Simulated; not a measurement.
## NiO2: single point with PBEsol

NiO2:

```
Ni O
1.0
     2.43770   -1.40705    0.00000
     2.43770    1.40705    0.00000
    -1.60732    0.00000    4.52531
Ni O
1 2
Direct
  0.00000 0.00000 0.00000
  0.26200 0.26200 0.76900
  0.73800 0.73800 0.23100
```

- Program: an electronic-structure code
- Task: single point
- Functional: PBEsol
- Potentials or basis: built-in PAW
- Cutoff: 420 eV (not typed: the program's choice for these potentials)
- k mesh: 11 × 11 × 6
- Occupations: fermi-dirac, width 0.05 eV
- Spin: collinear spin, ferromagnetic start
- Starting moments: [1.0, 0.0, 0.0] μB

The pressure is -17.4 GPa, the largest force is 2.117 eV/Å and the band gap on the k mesh is 0.67 eV, indirect (least direct gap 0.82 eV). The net moment is 0.00 μB per cell and the absolute moment is 0.00 μB per cell.

Forces in eV/Å, atoms in the order of the input:
```
Ni   0.000  0.000  0.000
O   -0.204  0.000  2.107
O    0.204  0.000 -2.107
```

Stress tensor (GPa, compression positive):
```
-16.13   0.00   2.15
  0.00 -15.07   0.00
  2.15   0.00 -20.90
```

Levels at points of the mesh, in eV from the valence-band top:
Spin up:
```csv
k point,band 12,band 13,band 14,band 15,band 16,band 17,band 18,band 19
"(0.00, 0.00, 0.00)",-0.85,-0.78,-0.60,-0.45,1.82,1.94,7.16,10.73
"(0.00, 0.00, -0.50)",-1.87,-0.96,-0.86,-0.30,1.87,2.01,8.89,10.02
```
Spin down:
| k point | band 12 | band 13 | band 14 | band 15 | band 16 | band 17 | band 18 | band 19 |
| --- | --- | --- | --- | --- | --- | --- | --- | --- |
| (0.00, 0.00, 0.00) | -0.85 | -0.78 | -0.60 | -0.45 | 1.82 | 1.94 | 7.16 | 10.73 |
| (0.00, 0.00, -0.50) | -1.87 | -0.96 | -0.86 | -0.30 | 1.87 | 2.01 | 8.89 | 10.02 |

Wall time 25 s on 2 threads of AMD EPYC (Zen 3), on a shared host, peak memory 0.5 GiB.

Caveat: odd divisions of the mesh miss points on the zone boundary, where band edges often lie, so the gap on the mesh can be too wide; the pressure holds a Pulay correction of +0.9 GPa for the finite cutoff; the PAW data sets come from PBE, with cores solved anew for the run's functional, which leaves a small shift of forces and pressure; forces of over 1 eV/Å show positions far from the minimum, so gaps and moduli don't describe the material at rest; the starting moments weren't kept. As with any semilocal functional, this PBEsol gap is likely too small.
